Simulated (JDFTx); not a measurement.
Wanted: the native input for a JDFTx 1.7.0 (patched build) run.

```
Task                                    : single point
Functional                              : PBEsol
Potentials or basis                     : PseudoDojo-SR-PBEsol-0.4.1-standard with smoothed tails
Cutoff                                  : 1088 eV
Density cutoff                          : 8708 eV
k mesh                                  : 8 × 8 × 8
Occupations                             : fermi-dirac, width 0.05 eV
Spin                                    : no spin polarisation
Local potential set to -Z/r beyond      : 6 bohr
Bands                                   : 21
Density cutoff over wavefunction cutoff : 8
Max SCF steps                           : 100
SCF threshold on the energy             : 1e-09 Ha
Solver of the electrons                 : scf
Further solve for the empty bands       : yes
```

InTe:

```
Te In
1.0
     0.00000    3.08000    3.08000
     3.08000    0.00000    3.08000
     3.08000    3.08000    0.00000
Te In
1 1
Direct
  0.50000 0.50000 0.50000
  0.00000 0.00000 0.00000
```

One way to write it, as run:

InTe.in

```
lattice \
    0.0000000000     5.8203564638     5.8203564638 \
    5.8203564638     0.0000000000     5.8203564638 \
    5.8203564638     5.8203564638     0.0000000000
coords-type Lattice
ion Te     0.5000000000     0.5000000000     0.5000000000 1
ion In     0.0000000000     0.0000000000     0.0000000000 1

ion-species pseudo/Te.upf
ion-species pseudo/In.upf
elec-cutoff 40 320
elec-ex-corr gga-PBEsol
kpoint-folding 8 8 8
elec-smearing Fermi 0.0018374661
elec-n-bands 21
electronic-SCF nIterations 100 energyDiffThreshold 1e-09
electronic-minimize nIterations 30 energyDiffThreshold 1e-7
converge-empty-states yes
forces-output-coords Cartesian

dump-name run.$VAR
dump End Ecomponents EigStats BandEigs Kpoints Forces Stress
```

Potentials or basis: PseudoDojo-SR-PBEsol-0.4.1-standard with smoothed tails.

Command:

```console
$ jdftx -c 1 -i InTe.in -o InTe.out
```

It gave:

```yaml
Pressure: 0.2 GPa
Band_gap_on_the_k_mesh: none (metal or under the smearing width)
Loewdin_charges: Te +0.16; In -0.12 e
```

Caveat: the empty levels aren't tightly converged.

Wall time 69 s on 1 thread of AMD EPYC 9R45 96-Core Processor (Zen 5), with other jobs on the host, peak memory 0.21 GiB.
